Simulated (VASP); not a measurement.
# Cu2O (Cuprite) (Pn-3m) in VASP: notebook, part 2 of 2

VASP 6.6.1.

## Step 4: Relaxation of cell and atoms, PBE+D3

INCAR reads:

```
ALGO = Normal ; EDIFF = 1E-6
EDIFFG = -0.02 ; ENCUT = 600
GGA = PE ; IBRION = 2
ISIF = 3 ; ISMEAR = -1
IVDW = 11 ; LASPH = True
LCHARG = False ; LREAL = False
LWAVE = False ; NELM = 60
NSW = 40 ; PREC = Accurate
SIGMA = 0.05
```

KPOINTS reads:

```
k-points
0
Gamma
  6 6 6
```

POSCAR reads:

```
Cu2O
1.0
    4.2600000000      0.0000000000      0.0000000000
    0.0000000000      4.2600000000      0.0000000000
    0.0000000000      0.0000000000      4.2600000000
Cu O
4 2
Direct
    0.7500000000      0.2500000000      0.7500000000
    0.7500000000      0.7500000000      0.2500000000
    0.2500000000      0.7500000000      0.7500000000
    0.2500000000      0.2500000000      0.2500000000
    0.5000000000      0.5000000000      0.5000000000
    0.0000000000      0.0000000000      0.0000000000
```

Run with:

```bash
cat potpaw_PBE.64/Cu/POTCAR potpaw_PBE.64/O/POTCAR > POTCAR
mpirun -np 1 vasp_std > vasp.out
```

Wall time 97 s (1 thread of Intel Xeon Platinum 8488C (Sapphire Rapids), shared host); peak memory 0.22 GiB.

Results (log left out):

```yaml
Free_energy: -28.7295 eV
Relaxed_volume: 12.99 Å³/atom
Relaxed_cell: a = 4.272 Å, b = 4.272 Å, c = 4.272 Å, α = 90.00°, β = 90.00°, γ = 90.00°
Space_group_after_relaxing_to_0.05_Å: Pn-3m (No. 224)
Energy_gained_by_relaxing: 0.3 meV/atom
Ionic_steps: 3
Pressure_after_relaxing: 0.0 GPa
Band_gap_on_the_k_mesh: 0.52 eV, direct
Dispersion_energy_per_atom: -0.243 eV
```

Step by step:
```csv
step,energy change (eV),largest force (eV/Å),pressure (GPa),volume (Å³)
1,0.0000,0.0000,1.08,77.31
2,-0.0016,0.0000,-0.47,78.28
3,-0.0020,0.0000,0.02,77.95
```

Final structure:
```cif
data_structure
_symmetry_space_group_name_H-M 'P 1'
_symmetry_Int_Tables_number 1
_cell_length_a 4.2717
_cell_length_b 4.2717
_cell_length_c 4.2717
_cell_angle_alpha 90.000
_cell_angle_beta 90.000
_cell_angle_gamma 90.000
_cell_volume 77.95
loop_
_atom_site_label
_atom_site_type_symbol
_atom_site_fract_x
_atom_site_fract_y
_atom_site_fract_z
_atom_site_occupancy
Cu1 Cu 0.75000 0.25000 0.75000 1
Cu2 Cu 0.75000 0.75000 0.25000 1
Cu3 Cu 0.25000 0.75000 0.75000 1
Cu4 Cu 0.25000 0.25000 0.25000 1
O1 O 0.50000 0.50000 0.50000 1
O2 O 0.00000 0.00000 0.00000 1
```

Levels at points of the mesh, in eV from the valence-band top:
```tsv
k point	band 24	band 25	band 26	band 27	band 28	band 29	band 30	band 31	band 32	band 33
(0.00, 0.00, 0.00)	-1.55	-1.55	0.00	0.00	0.00	0.52	1.28	1.28	7.90	7.90
(0.50, 0.00, 0.00)	-1.67	-1.18	-1.18	-0.39	-0.39	2.25	2.25	4.25	4.25	7.39
(0.50, 0.50, 0.00)	-1.46	-1.20	-1.20	-0.65	-0.65	1.92	1.92	3.84	3.84	6.80
(0.50, 0.50, 0.50)	-1.61	-0.98	-0.56	-0.56	-0.56	2.48	2.48	2.48	4.87	4.87
```

## Step 5: Relaxation of cell and atoms, PBE+D3(BJ)

INCAR reads:

```
ALGO = Fast
EDIFF = 1E-6
EDIFFG = -0.01
ENCUT = 600
GGA = PE
IBRION = 2
ISIF = 3
ISMEAR = -1
IVDW = 12
LASPH = T
LCHARG = F
LREAL = F
LWAVE = F
NELM = 100
NSW = 60
PREC = Accurate
SIGMA = 0.05
```

KPOINTS is that of step 4.

POSCAR is that of step 4.

Run with:

```bash
cat potpaw_PBE.64/Cu/POTCAR potpaw_PBE.64/O/POTCAR > POTCAR
mpirun -np 1 vasp_std > vasp.out
```

Wall time 45 s (1 thread of Intel Xeon Platinum 8488C (Sapphire Rapids), shared host); peak memory 0.22 GiB.

Results (log left out):

```
Free energy                : -29.1100 eV
Pressure after relaxing    : 0.1 GPa
Band gap on the k mesh     : 0.54 eV, direct
Dispersion energy per atom : -0.309 eV
```

Final structure:
```
Cu O
1.0
     4.26000    0.00000    0.00000
     0.00000    4.26000    0.00000
     0.00000    0.00000    4.26000
Cu O
4 2
Cartesian
  3.1950 1.0650 3.1950
  3.1950 3.1950 1.0650
  1.0650 3.1950 3.1950
  1.0650 1.0650 1.0650
  2.1300 2.1300 2.1300
  0.0000 0.0000 0.0000
```

Levels at points of the mesh, in eV from the valence-band top:
```csv
k point,band 26,band 27,band 28,band 29,band 30,band 31
"(0.00, 0.00, 0.00)",0.00,0.00,0.00,0.54,1.25,1.25
"(0.50, 0.00, 0.00)",-1.20,-0.39,-0.39,2.27,2.27,4.24
"(0.50, 0.50, 0.00)",-1.21,-0.65,-0.65,1.92,1.92,3.86
"(0.50, 0.50, 0.50)",-0.57,-0.57,-0.57,2.46,2.46,2.46
```

Caveat: the relaxation stopped at its first step, so nothing moved.

## Step 6: Relaxation of cell and atoms, PBE+D4

INCAR reads:

```
PREC = Accurate
ENCUT = 600
EDIFF = 1E-7
ISMEAR = -1
SIGMA = 0.05
LREAL = False
LASPH = True
NELM = 60
ALGO = Normal
ISIF = 3
LWAVE = False
LCHARG = False
GGA = PE
IVDW = 13
IBRION = 2
NSW = 40
EDIFFG = -0.01
```

KPOINTS reads:

```
Automatic mesh
0
Gamma
  6 6 6
```

POSCAR is that of step 5.

Potentials or basis: VASP PAW PBE potentials, release 64 (Cu, O).

Run with:

```bash
cat potpaw_PBE.64/Cu/POTCAR potpaw_PBE.64/O/POTCAR > POTCAR
mpirun -np 1 vasp_std > vasp.out
```

Wall time 77 s (1 thread of Intel Xeon Platinum 8488C (Sapphire Rapids), shared host); peak memory 0.23 GiB.

It converged, with:

| Item | Value |
| --- | --- |
| Free energy | -29.2623 eV |
| Relaxed volume | 12.91 Å³/atom |
| Relaxed cell | a = 4.263 Å, b = 4.263 Å, c = 4.263 Å, α = 90.00°, β = 90.00°, γ = 90.00° |
| Space group after relaxing (to 0.05 Å) | Pn-3m (No. 224) |
| Energy gained by relaxing | 0.0 meV/atom |
| Ionic steps | 2 |
| Pressure after relaxing | -0.1 GPa |
| Band gap on the k mesh | 0.53 eV, direct |
| Dispersion energy per atom | -0.333 eV |

Final structure:
```
Cu O
1.0
     4.26266    0.00000    0.00000
     0.00000    4.26266    0.00000
     0.00000    0.00000    4.26266
Cu O
4 2
Direct
  0.75000 0.25000 0.75000
  0.75000 0.75000 0.25000
  0.25000 0.75000 0.75000
  0.25000 0.25000 0.25000
  0.50000 0.50000 0.50000
  0.00000 0.00000 0.00000
```

Levels at points of the mesh, in eV from the valence-band top:
```csv
k point,band 25,band 26,band 27,band 28,band 29,band 30,band 31,band 32
"(0.00, 0.00, 0.00)",-1.57,0.00,0.00,0.00,0.53,1.26,1.26,7.94
"(0.50, 0.00, 0.00)",-1.19,-1.19,-0.39,-0.39,2.26,2.26,4.24,4.24
"(0.50, 0.50, 0.00)",-1.21,-1.21,-0.65,-0.65,1.92,1.92,3.85,3.85
"(0.50, 0.50, 0.50)",-0.99,-0.57,-0.57,-0.57,2.47,2.47,2.47,4.89
```

A k mesh can miss the band edges.

## Step 7: For comparison

An earlier run on the cell as given: functional PBE; potentials or basis VASP PAW PBE potentials, release 64 (Cu, O); cutoff 520 eV; k mesh 6 × 6 × 6; occupations fermi-dirac, width 0.05 eV; no spin polarisation.

* Pressure: 4.0 GPa
* Band gap on the k mesh: 0.54 eV, direct

## Step 8: Overview

```csv
task,level,cell,cutoff (eV),smearing,gap on the mesh (eV),pressure (GPa),relaxed volume (Å³/atom)
relaxation of cell and atoms,PW91,relaxed from: volume scaled by 1.15,600,fermi-dirac 0.05 eV,0.49,-0.1,13.30
single point,PBE,as given,520,gaussian 0.014 eV,0.54,4.1,-
relaxation of cell and atoms,PBE+D3,relaxed,600,fermi-dirac 0.05 eV,0.52,0.0,12.99
relaxation of cell and atoms,PBE+D3(BJ),relaxed,600,fermi-dirac 0.05 eV,0.54,0.1,-
relaxation of cell and atoms,PBE+D4,relaxed,600,fermi-dirac 0.05 eV,0.53,-0.1,12.91
single point,PBE,as given,520,fermi-dirac 0.05 eV,0.54,4.0,-
```

Alike in all rows: potentials or basis VASP PAW PBE potentials, release 64 (Cu, O); no spin polarisation; k mesh 6 × 6 × 6.

Caveats: the PAW data sets were made with another functional, which shifts forces and pressure a little (some runs); the relaxation stopped at its first step, so nothing moved (some runs).

Total energies depend on the potentials used, so only differences within one code and one set of settings carry meaning.

## Step 9: Against experiment

Step 3. A measured gap of Cu2O is 2.17 eV (direct; quoted in “Importance of surface oxygen vacancies for ultrafast hot carrier relaxation and transport in Cu2O”, 2021, arxiv:2103.03167); the calculated 0.54 eV misses it by -1.63 eV. So large a miss can be the level of theory's own, or it may mean another phase, state or a wrong row. The value is that of PBE on a finite k mesh, which can miss the band edges, without temperature or zero-point motion. Semilocal functionals fall short of measured gaps as a rule.
